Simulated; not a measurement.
# SnTePbSe: band gap under strain, part 2 of 2

Plane waves, PAW. Earlier steps stand in the parts before.

### 5 +3.4 % equal strain in all directions: PBE

The symmetry is R3m (No. 160, trigonal); conventional cell a = 4.562 Å, c = 22.323 Å, 33.53 Å³ an atom. Sn has 3 Se at 2.97 Å and 3 Te at 3.42 Å; Te has 3 Pb at 3.16 Å and 3 Sn at 3.42 Å; Pb has 3 Te at 3.16 Å and 3 Se at 3.39 Å; Se has 3 Sn at 2.97 Å and 3 Pb at 3.39 Å.

input.yaml

```yaml
crystal:
  lattice:
    - [2.2810245876, 1.3169501597, 7.4408489287]
    - [-2.2810245876, 1.3169501597, 7.4408489287]
    - [0.0, -2.6339003194, 7.4408489287]
  atoms:
    - { symbol: Sn, position: [0.4885651892, 0.4885651892, 0.4885651892] }
    - { symbol: Te, position: [0.2532833151, 0.2532833151, 0.2532833151] }
    - { symbol: Pb, position: [-0.0019144752, -0.0019144752, -0.0019144752] }
    - { symbol: Se, position: [0.7600659709, 0.7600659709, 0.7600659709] }
kpoints:
  mp_grid: { grid: [8, 8, 8] }
  band_path:
    path:
      - [0.0, 0.0, 0.0]
      - [-0.5, -0.5, -0.5]
      - [-0.5, -0.1875501262, -0.8124498738]
      - [-0.1875501262, 0.1875501262, -0.5]
      - [0.0, 0.0, -0.5]
      - [0.0, 0.3437750631, -0.3437750631]
      - [-0.3437750631, 0.0, -0.6562249369]
      - [-0.5, 0.0, -0.5]
      - [0.0, 0.5, 0.5]
    npoints: 1
hamiltonian:
  xc: pbe
scf:
  occupations: { method: fermi_dirac, width: 0.02 }
  n_extra_bands: 5
output:
  forces: true
  stress: true
  eigenvalues: true
```

On the command line:

```
$ dft run input.yaml --threads 4 --pin off --max-ram 4608MiB --backend cpu --events-out ev --progress --plain --runs-dir out
```

The log of the run:

```text
Warning: RAYON_NUM_THREADS=4 ignored (pool sized by the plan → 4); use --threads N
basis.fft_grid_basis auto: the FFT boxes are laid along the combinations [[1, 0, -1], [0, 1, -1], [0, 0, 1]] of the cell's own vectors, 4.562, 4.562 and 7.893 Å long. The dense box has 32×32×54 points. Along the cell's own vectors, as sized, it would have 54×54×54, 2.85 times as many. Of the 6 symmetry operations that the crystal satisfies within crystal.symmetry.tolerance (time reversal apart; of a slab, those that keep its plane) the dense box along the cell's own vectors carries 6, and the one as laid loses 4 of those. basis.fft_grid_basis: typed keeps the cell's own vectors: state it where this run's energies or levels are differenced outside the engine with another run's, or held beside a run that keeps those vectors.
scf.n_extra_bands = 5 over 30 filled bands (N_el = 60.0): the run solves 35 bands
Engine: dft, aarch64-unknown-linux-gnu
Pseudopotentials: kind: paw
Pseudopotential: Sn, paw, valence charge 14, recommended cutoff 420 eV (normal), Sn.paw
Pseudopotential: Te, paw, valence charge 16, recommended cutoff 420 eV (normal), Te.paw
Pseudopotential: Pb, paw, valence charge 14, recommended cutoff 420 eV (normal), Pb.paw
Pseudopotential: Se, paw, valence charge 16, recommended cutoff 420 eV (normal), Se.paw
Functional definition: PBE
  parameter kappa = 0.804
  parameter beta = 0.06672455060314922
  exchange = pbe_x(kappa = kappa, mu = beta*pi^2/3)
  correlation = pbe_c(beta = beta)
Crystal: 4 atoms, lattice volume = 134.114 Å³
Basis set: ecut = 420 eV, 2659 PW (Γ), FFT grids on a1−a3, a2−a3, a3, exchange–correlation on 64×64×108 points (8 copies of the dense FFT grid, shifted against one another)
Bands: 35, of which v1, the nominal top of the filled ones, is band 30 counted from 1 (29 counted from 0)
Symmetry: 6 space group operations
Space group: R3m (ITA 160), of the structure as read, at distance tolerance 5.1e-5 Å
k-points: 65 of 512 (time reversal used)
Non-local potential: Sn, projectors of the file, l = 0: 2, l = 1: 2, l = 2: 2, l = 3: 2
Non-local potential: Te, projectors of the file, l = 0: 2, l = 1: 2, l = 2: 2, l = 3: 2
Non-local potential: Pb, projectors of the file, l = 0: 2, l = 1: 2, l = 2: 2, l = 3: 2
Non-local potential: Se, projectors of the file, l = 0: 2, l = 1: 2, l = 2: 3, l = 3: 1
PAW form: soft (Blöchl's): semilocal exchange-correlation on the pseudo side does not see the compensation charge
PAW one-centre angular grid: Sn, 590 points (default); XC on 64 Gauss nodes
PAW one-centre angular grid: Te, 590 points (default); XC on 64 Gauss nodes
PAW one-centre angular grid: Pb, 590 points (default); XC on 64 Gauss nodes
PAW one-centre angular grid: Se, 590 points (default); XC on 64 Gauss nodes
Initial density: superposition of atomic densities (neutral atoms: chi_scale 0, normalization atom), corrected by the library's trained network
Initial wavefunctions: pseudopotential atomic-orbital guess
Functional: x = pbe(κ = 0.804, μ = 0.2195149727645171), c = pbe(β = 0.06672455060314922)
SCF iter   1: F=—  HF=-30381.261204 eV  |F-HF|=—  |Δ(HF+E_count)|=         —  Δρ=1.03e-3  dr2=2.48e-3  ethr=1.77e-3  ⟨swp⟩=8.4  Hψ=9917  notcnv=0
preconditioner: auto → Resta (q_TF=auto, 2.386 Å⁻¹)  ε∞=3.3  [insulator: Δε(μ)=0.623 eV  Ē_g=11.621 eV  σ=0.020 eV  W_gap=1.00  n_scr=28 (ndim 8)  ℏωp=17.6 eV  f_vac=0.024  D(μ)=0.00/eV (n_scr^D=0)  ε∞_Penn≈3.3]
SCF iter   2: F=—  HF=-30381.258758 eV  |F-HF|=—  |Δ(HF+E_count)|=   2.45e-3  Δρ=5.24e-4  dr2=3.46e-4  ethr=4.14e-6  ⟨swp⟩=2.1  Hψ=4689  notcnv=0  defer=57
SCF iter   3: F=—  HF=-30381.258842 eV  |F-HF|=—  |Δ(HF+E_count)|=   8.42e-5  Δρ=2.31e-4  dr2=7.73e-5  ethr=5.76e-7  ⟨swp⟩=2.0  Hψ=3513  notcnv=0  defer=57
SCF iter   4: F=—  HF=-30381.258896 eV  |F-HF|=—  |Δ(HF+E_count)|=   5.39e-5  Δρ=8.57e-5  dr2=1.19e-5  ethr=1.29e-7  ⟨swp⟩=2.0  Hψ=2732  notcnv=0  defer=57
SCF iter   5: F=—  HF=-30381.258907 eV  |F-HF|=—  |Δ(HF+E_count)|=   1.09e-5  Δρ=2.57e-5  dr2=2.79e-6  ethr=1.99e-8  ⟨swp⟩=2.0  Hψ=2863  notcnv=0  defer=57
SCF iter   6: F=—  HF=-30381.258908 eV  |F-HF|=—  |Δ(HF+E_count)|=   9.87e-7  Δρ=1.01e-5  dr2=1.97e-7  ethr=4.65e-9  ⟨swp⟩=2.0  Hψ=2800  notcnv=0  defer=57
SCF iter   7: F=-30381.258908 eV  HF=-30381.258908 eV  |F-HF|=8.33e-9  |Δ(HF+E_count)|=   2.31e-7  Δρ=3.17e-6  dr2=2.09e-8  ethr=1.67e-10  ⟨swp⟩=9.6  Hψ=10507  notcnv=0
SCF 1 converged in 7 iterations: F = -30381.258908 eV  dr2 = 2.09e-8
NSCF: frozen V_eff on 9 k-points
SCF converged after 7 iterations
Free energy (F): -30381.258908 eV
Harris-Foulkes:  -30381.258908 eV  (|F-HF|=8.33e-9)
Internal energy: -30381.258908 eV  (E = F + TS)
E sigma→0 (E₀):  -30381.258908 eV
Fermi energy:    7.811201 eV
--- Per-component energies (eV) ---
  E_band       = -862.101714
  E_kinetic    = 767.772481
  E_local      = -6087.643550  (includes V_loc(G=0)·N_el)
  E_nonlocal   = -588.994361
  E_hartree    = 3159.336760
  E_xc         = -831.169156
  E_vxc        = -429.217331  (∫ρ·V_xc dr)
  E_paw        = -21110.406721  (= ΣΔE_a)
  E_vpaw       = -842.693922  (= ΣTr[D̂ρ^β])
  E_aug_tail   = -0.000729  (compensation charges beyond the density's cutoff)
  E_ewald      = -5690.153632
  E_smearing   = -0.000000  (= −TS)
  E_closure    = 0.000000  (closes the sum)
  Σ components = -30381.258908   (vs F -30381.258908, Δ=0.00e0)
--- Forces (eV/Å), atoms counted from 1 ---
  atom   1  Sn     0.00000000     0.00000000     0.06575971
  atom   2  Te    -0.00000000    -0.00000000    -0.08612015
  atom   3  Pb     0.00000000     0.00000000     0.06951302
  atom   4  Se    -0.00000000     0.00000000    -0.04908392
  max |Σ_I F_I| component: 6.87e-5 eV/Å
--- Stress (GPa, compression-positive) ---
       -1.909847       0.000000       0.000000
        0.000000      -1.909847      -0.000000
        0.000000      -0.000000      -0.954760
  P = ⅓ Tr σ = -1.5915 GPa (-15.915 kbar)
--- Band table (eV; the first three rows and the last of 65) ---
  k-point 0: bands = ["-39.6427", "-39.6427", "-39.6171", "-39.6171", "-39.6078", "-28.6635", "-28.6635", "-28.6621", "-28.6574", "-28.6574", "-13.8841", "-13.8797", "-13.8797", "-13.8742", "-13.8742", "-9.2659", "-9.2659", "-9.2530", "-9.2469", "-9.2469", "-5.1739", "-3.5885", "-0.2558", "2.1419", "5.6848", "5.6848", "6.1547", "6.5374", "6.5374", "7.0916", "8.4834", "8.9694", "8.9694", "11.0734", "11.3813"]
  k-point 1: bands = ["-39.6427", "-39.6427", "-39.6171", "-39.6171", "-39.6078", "-28.6635", "-28.6635", "-28.6620", "-28.6573", "-28.6573", "-13.8837", "-13.8805", "-13.8797", "-13.8742", "-13.8733", "-9.2692", "-9.2636", "-9.2513", "-9.2483", "-9.2466", "-5.1050", "-3.5101", "-0.1957", "1.8439", "5.1618", "5.5511", "6.0645", "6.3390", "6.4506", "6.9381", "8.6613", "9.3159", "10.2389", "10.3728", "11.0566"]
  k-point 2: bands = ["-39.6427", "-39.6427", "-39.6171", "-39.6171", "-39.6078", "-28.6636", "-28.6635", "-28.6619", "-28.6573", "-28.6570", "-13.8840", "-13.8815", "-13.8798", "-13.8743", "-13.8711", "-9.2782", "-9.2595", "-9.2525", "-9.2455", "-9.2445", "-4.9265", "-3.2947", "-0.1282", "1.2968", "4.1242", "5.2672", "5.8220", "5.9763", "6.2683", "6.9297", "9.0808", "9.6710", "10.0051", "10.7458", "11.1685"]
  k-point 64: bands = ["-39.6427", "-39.6427", "-39.6171", "-39.6171", "-39.6078", "-28.6635", "-28.6635", "-28.6621", "-28.6574", "-28.6574", "-13.8841", "-13.8797", "-13.8797", "-13.8742", "-13.8742", "-9.2659", "-9.2659", "-9.2529", "-9.2469", "-9.2469", "-5.1044", "-3.7784", "0.2801", "1.5944", "5.6826", "5.6826", "6.4648", "6.4654", "6.4654", "6.8504", "9.4714", "9.6636", "9.9030", "9.9030", "10.0637"]
```

It took 8.5 s on 4 threads of Arm Neoverse V2, shared host; peak memory 0.59 GiB.

PBE gives a direct gap of 0.63 eV at F.

Band energies at the special points (eV, zero at the top of v, the last band that the electrons fill by count):

```csv
point,v−1,v,c,c+1
Γ,-0.96,-0.40,0.99,1.47
T,-1.03,-0.65,1.98,2.17
H_2,-1.36,-1.04,2.19,2.43
H_0,-1.36,-1.04,2.19,2.43
L,-1.82,-1.60,2.63,2.78
S_0,-1.61,-0.60,1.65,2.72
```

### 6 +3.4 % equal strain in all directions: r2SCAN

input.yaml: that of step 5 with these lines changed.

```diff
@@ -25,5 +25,5 @@
 hamiltonian:
-  xc: pbe
+  xc: r2scan
 scf:
-  occupations: { method: fermi_dirac, width: 0.02 }
+  occupations: { method: fixed }
   n_extra_bands: 5
```

On the command line:

```
$ dft run input.yaml --threads 4 --pin off --max-ram 4608MiB --backend cpu --events-out ev --progress --plain --runs-dir out
```

The log of the run, cut to the lines that bear on the results:

```text
Warning: RAYON_NUM_THREADS=4 ignored (pool sized by the plan → 4); use --threads N
[...]
scf.n_extra_bands = 5 over 30 filled bands (N_el = 60.0): the run solves 35 bands
[...]
[... 6 set-up lines as earlier in the session ...]
[...]
Crystal: 4 atoms, lattice volume = 134.114 Å³
Basis set: ecut = 500 eV, 3381 PW (Γ), FFT grids on a1−a3, a2−a3, a3, exchange–correlation on 144×144×240 points (64 copies of the dense FFT grid, shifted against one another)
[...]
SCF iter   1: F=—  HF=-30434.157560 eV  |F-HF|=—  |Δ(HF+E_count)|=         —  Δρ=4.67e-3  dr2=2.90e-2  dr2_τ=3.67e-3  ethr=1.77e-3  ⟨swp⟩=5.0  Hψ=8067  notcnv=0  defer=149
[...]
SCF iter   7: F=-30434.159878 eV  HF=-30434.159878 eV  |F-HF|=8.03e-9  |Δ(HF+E_count)|=   3.26e-7  Δρ=5.48e-6  dr2=5.39e-8  dr2_τ=1.54e-9  ethr=1.67e-10  ⟨swp⟩=11.8  Hψ=12839  notcnv=0
[...]
NSCF: frozen V_eff on 9 k-points
SCF converged after 7 iterations
Free energy (F): -30434.159878 eV
[...]
E sigma→0 (E₀):  -30434.159878 eV
Fermi energy:    7.411436 eV
[...]
--- Forces (eV/Å), atoms counted from 1 ---
  atom   1  Sn     0.00000000     0.00000000     0.01337709
  atom   2  Te    -0.00000000     0.00000000    -0.00965940
  atom   3  Pb     0.00000000     0.00000000    -0.00640312
  atom   4  Se    -0.00000000    -0.00000000     0.00275259
[...]
--- Stress (GPa, compression-positive) ---
       -2.807991       0.000000       0.000000
        0.000000      -2.807991      -0.000000
       -0.000000      -0.000000      -1.658431
  P = ⅓ Tr σ = -2.4248 GPa (-24.248 kbar)
--- Band table (eV; the first three rows and the last of 65) ---
[...]
```

It took 16 s on 4 threads of Arm Neoverse V2, shared host; peak memory 0.89 GiB.

Gap with r2SCAN: 0.80 eV, direct (F).

Stress along x, y, z: -2.81, -2.81, -1.66 GPa (compression positive).

### 7 +3.4 % equal strain in all directions: HSE06

input.yaml: that of step 6 with these lines changed.

```diff
@@ -11,3 +11,3 @@
 kpoints:
-  mp_grid: { grid: [8, 8, 8] }
+  mp_grid: { grid: [6, 6, 6] }
   band_path:
@@ -25,3 +25,3 @@
 hamiltonian:
-  xc: r2scan
+  xc: hse06
 scf:
```

On the command line:

```
$ dft run input.yaml --threads 4 --pin off --max-ram 4608MiB --backend cpu --events-out ev --progress --plain --runs-dir out
```

The log of the run, cut to the lines that bear on the results:

```text
Warning: output.stress: scf.convergence.dr2_threshold = 1e-7 eV (the SCF's general default) is looser than the 4e-10 eV advised for a printed stress (1e-10 eV for each atom of the cell: 4). What an SCF threshold leaves in a stress goes as its square root, and in the free energy as the [...]
Warning: output.stress: scf.exx.energy_threshold = 1e-6 eV is looser than the 4e-8 eV advised for a stress under a hybrid functional (1e-8 eV for each atom of the cell: 4). Every SCF of the exchange loop can meet its threshold on dr2 while the loop round them stops early: no threshold on [...]
Warning: RAYON_NUM_THREADS=4 ignored (pool sized by the plan → 4); use --threads N
[...]
scf.n_extra_bands = 5 over 30 filled bands (N_el = 60.0): the run solves 35 bands
[...]
[... 6 set-up lines as earlier in the session ...]
[...]
the search or the solves at the SCF's close seem to have found levels that the self-consistency loop had missed (the run counts 1). By its estimate they hold under 1e-12 electrons; where the run keeps them, the occupations were computed again with them
NSCF: frozen V_eff on 9 k-points
hybrid SCF converged: 2 outer / 14 inner (+5 warm-up), last move |dexx| = 1.04e-6 eV, tail = 4.18e-8 eV
Stability not checked: this state was not tested for a lower state beside it, because the functional holds exact exchange (a hybrid, or Hartree-Fock), whose exchange loop this test does not read (fock_operator; see scf.lower_state_search)
Free energy (F): -30394.826638 eV
Frozen-core exchange: fock
[...]
E sigma→0 (E₀):  -30394.826638 eV
Fermi energy:    7.284438 eV
[...]
--- Forces (eV/Å), atoms counted from 1 ---
  atom   1  Sn     0.00000000     0.00000000     0.00873160
  atom   2  Te    -0.00000000     0.00000000     0.02199623
  atom   3  Pb     0.00000000     0.00000000    -0.04076699
  atom   4  Se    -0.00000000    -0.00000000     0.01002436
[...]
--- Stress (GPa, compression-positive) ---
       -3.014544      -0.000000       0.000000
       -0.000000      -3.014544      -0.000000
        0.000000      -0.000000      -1.844203
  P = ⅓ Tr σ = -2.6244 GPa (-26.244 kbar)
--- Band table (eV; the first three rows and the last of 32) ---
[...]
```

Run time: 6 min. Hardware: 4 threads of Arm Neoverse V2, shared host; peak memory 3.9 GiB.

Gap with HSE06: 0.95 eV, direct (F).

### 8 Results

The summary covers parts 1 to 2. Changes of volume or cell count from the first structure of part 1.

Least gap in eV (negative: overlap), with the change from the unstrained cell in brackets:

| state | volume change (%) | PBE | r2SCAN | HSE06 |
| --- | --- | --- | --- | --- |
| -2.4 % strain along z alone | -2.4 | 0.06 (-0.10) | 0.19 (-0.14) | 0.28 (-0.15) |
| +3.4 % equal strain in all directions | +10.6 | 0.63 (+0.47) | 0.80 (+0.47) | 0.95 (+0.52) |

**Reading.** The largest move of the HSE06 gap in the table is +0.514 eV, under +3.4 % equal strain in all directions. PBE and HSE06 differ by 0.27 eV on the unstrained gap, and by at most 0.06 eV on its change: PBE follows the response to strain far better than the gap itself. Spin-orbit coupling is left out of the table, though the cell holds Pb (Z = 82); in an element this heavy it can shift bands and gaps by tenths of an eV.
